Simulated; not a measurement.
Input file of a DFT run on SnAu with the program:

```yaml
crystal:
  lattice:
    - [4.3518235934, 0.0, 0.0]
    - [-2.1759117966, 3.7687897846, 0.0]
    - [0.0, 0.0, 5.5603292292]
  atoms:
    - { symbol: Sn, position: [0.3333333333, 0.6666666667, 0.25] }
    - { symbol: Sn, position: [0.6666666667, 0.3333333333, 0.75] }
    - { symbol: Au, position: [0.0, 0.0, 0.0] }
    - { symbol: Au, position: [0.0, 0.0, 0.5] }
basis:
  ecutwfc: 420
  ecutrho_ratio: 4
kpoints:
  mp_grid: { grid: [6, 6, 4] }
hamiltonian:
  xc: pbe
scf:
  occupations: { method: gaussian, width: 0.05 }
output:
  forces: true
  stress: true
  eigenvalues: true
relax:
  f_tol: 0.03
  max_steps: 60
  cell: { stress_tol: 0.3 }
```

Launched as:
```sh
dft run input.yaml --threads 4 --pin off --max-ram 7168MiB --backend cpu --events-out ev --progress --plain --runs-dir out
```

The chain of runs began from a cell as deposited in COD, expanded in volume. Of that entry: the entry's cell lengths or inner coordinates differ somewhat from later room-temperature determinations.

Question: Predict the main results.

Answer: Final volume 24.00 Å³/atom, energy lowered by 13.9 meV/atom, pressure -0.2 GPa, gap on the mesh zero (metallic) (PBE, scalar-relativistic).

Output, machine lines left out:

```
Pseudopotentials: kind: paw
Pseudopotential: Sn, paw, valence charge 14, recommended cutoff 420 eV (normal), Sn.paw
Pseudopotential: Au, paw, valence charge 19, recommended cutoff 420 eV (normal), Au.paw
Crystal: 4 atoms, lattice volume = 91.196 Å³
Basis set: ecut = 420 eV, 1813 PW (Γ), exchange–correlation on 60×60×80 points (8 copies of the dense FFT grid, shifted against one another)
Bands: 40, of which v1, the nominal top of the filled ones, is band 33 counted from 1 (32 counted from 0)
Symmetry: 24 space group operations
Space group: P63/mmc (ITA 194), of the structure as read, at distance tolerance 4.5e-5 Å
k-points: 21 of 144
Initial density: superposition of atomic densities (neutral atoms: chi_scale 0, normalization atom), corrected by the library's trained network
Initial wavefunctions: pseudopotential atomic-orbital guess
Functional: x = pbe(κ = 0.804, μ = 0.21951), c = pbe(β = 0.06672)
```

SCF trace (energy estimate counted from the last row; the run made several SCF loops, for ionic steps, more bands or searches for a lower state, numbered loop.iteration):
| iteration | ΔE (eV) | density residual (eV) |
| --- | --- | --- |
| 1.1 | 0.057 | 9.34e-4 |
| 1.2 | 0.056 | 8.64e-5 |
| 1.3 | 0.056 | 2.93e-5 |
| 1.4 | 0.056 | 1.51e-6 |
| 1.5 | 0.056 | 1.43e-7 |
| 1.6 | 0.056 | 4.37e-9 |
| 2.1 | -0.015 | 2.44e-1 |
| 2.2 | 0.032 | 6.23e-2 |
| 2.3 | 0.044 | 6.15e-3 |
| 2.4 | 0.046 | 2.51e-4 |
| 2.5 | 0.046 | 7.29e-6 |
| 2.6 | 0.046 | 2.87e-7 |
| 3.1 | -0.009 | 4.47e-2 |
| … | … | … |
| 4.2 | -1.0e-06 | 5.78e-7 |
| 4.3 | 0.000 | 7.15e-8 |
| 4.4 | 0.000 | 2.77e-9 |
| 4.5 | 0.000 | 1.25e-10 |

```
SCF converged after 5 iterations
Free energy (F): -38347.810774 eV
E sigma→0 (E₀):  -38347.809296 eV
Entropy (-TS):   -0.002956 eV (-0.739 meV/atom)
Fermi energy:    13.275945 eV
--- Forces (eV/Å), atoms counted from 1 ---
  atom   1  Sn     0.00000000     0.00000000     0.00000000
  atom   2  Sn     0.00000000     0.00000000     0.00000000
  atom   3  Au     0.00000000     0.00000000     0.00000000
  atom   4  Au     0.00000000     0.00000000     0.00000000
--- Stress (GPa, compression-positive) ---
       -0.290126       0.000000       0.000000
        0.000000      -0.290126       0.000000
        0.000000       0.000000      -0.097029
  P = ⅓ Tr σ = -0.2258 GPa (-2.258 kbar)
--- Relaxed structure (3 steps of the walk, 3 accepted, 1 SCFs on fresh bases) ---
  F+E_penalty+E_count = -38347.81077429 eV   max|allowed force component| = 4.163e-17 eV/Å   (the final SCF, on the basis selected at the relaxed cell)
  cell:  # Å, volume = 96.0151 Å³
    - [4.41050, 0.00000, 0.0]
    - [-2.20525, 3.81960, 0.0]
    - [0.0, 0.0, 5.69946]
  atoms:
    - { symbol: Sn, position: [0.33333, 0.66667, 0.25000] }
    - { symbol: Sn, position: [0.66667, 0.33333, 0.75000] }
    - { symbol: Au, position: [0.00000, 0.00000, 0.00000] }
    - { symbol: Au, position: [0.00000, 0.00000, 0.50000] }
```

Run time: 5.7 s on 4 threads of Arm Neoverse V2 (shared host), peak memory 0.45 GiB.

Spin–orbit coupling, which matters for such heavy elements, is left out. The k-mesh is coarse, so small energy differences aren't converged.
